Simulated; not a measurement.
AuCN under strains and displacements

These are results of DFT PBE, scalar-relativistic, plane waves, PAW, not measurements.

Settings: cutoff 420 eV, Γ-centred mesh 9×9×6 on the computed 3-atom cell, Gaussian smearing of 0.02 eV; no spin polarisation.

Reference cell:

```yaml
crystal:
  lattice:
    - [3.66158, 0.00000, 0.00000]
    - [-1.83079, 3.17102, 0.00000]
    - [0.00000, 0.00000, 5.11346]
  atoms:
    - { symbol: C, position: [0.00000, 0.00000, 0.39928] }
    - { symbol: Au, position: [0.00000, 0.00000, 0.01914] }
    - { symbol: N, position: [0.00000, 0.00000, 0.62758] }
```

Each variant moves atoms of this cell by the vectors given, if any (Å), and then applies a symmetric strain (tensor components, Cartesian axes). The reference cell isn't relaxed at this level. Energies are per atom at zero smearing, counted from the lowest variant. Pressure is positive in compression.

1. no strain; moves: Au2 (0.000, 0.090, 0.000)
2. strain (xx yy zz yz xz xy, %) 2.35 2.35 -6.65 0.00 0.00 0.00; moves: C1 (0.000, 0.000, -0.137); Au2 (0.000, 0.000, 0.100); N3 (0.000, 0.000, 0.037)
3. strain (xx yy zz yz xz xy, %) -0.75 -3.84 -0.92 0.00 -1.06 0.00; moves: C1 (0.086, 0.000, -0.037); Au2 (0.053, 0.000, 0.153); N3 (-0.139, 0.000, -0.115)
4. strain (xx yy zz yz xz xy, %) -0.46 -0.46 5.54 0.00 0.00 0.00; moves: C1 (0.000, 0.000, 0.123); Au2 (0.000, 0.000, -0.122); N3 (0.000, 0.000, -0.001)

```csv
result,ΔE (meV/atom),P (GPa),largest force (eV/Å),gap on mesh (eV)
A,756.8,20.63,21.01,1.60
B,349.4,15.75,9.84,2.19
C,0.0,-1.01,0.51,2.03
D,311.6,1.65,11.02,2.44
```

(1) Which variant gave which result?

Spin-orbit coupling is left out, which matters for the bands of heavy elements. An odd mesh misses points on the zone edge, so a gap read on it can be too wide. Some atoms are far too close here, so the PAW spheres overlap strongly and the numbers are rough.

Results:

(1) A is 2, B is 3, C is 1, D is 4.

Timing: 4 timed runs behind this (PBE single point; inputs of 3 atoms) needed 9.3 to 29 s of wall time each, on one thread (processor not recorded). Launch command: `dft run input.yaml --threads 1 --pin off --max-ram 1331MiB --backend cpu --events-out ev --progress --plain --runs-dir out`. The program was a development build.
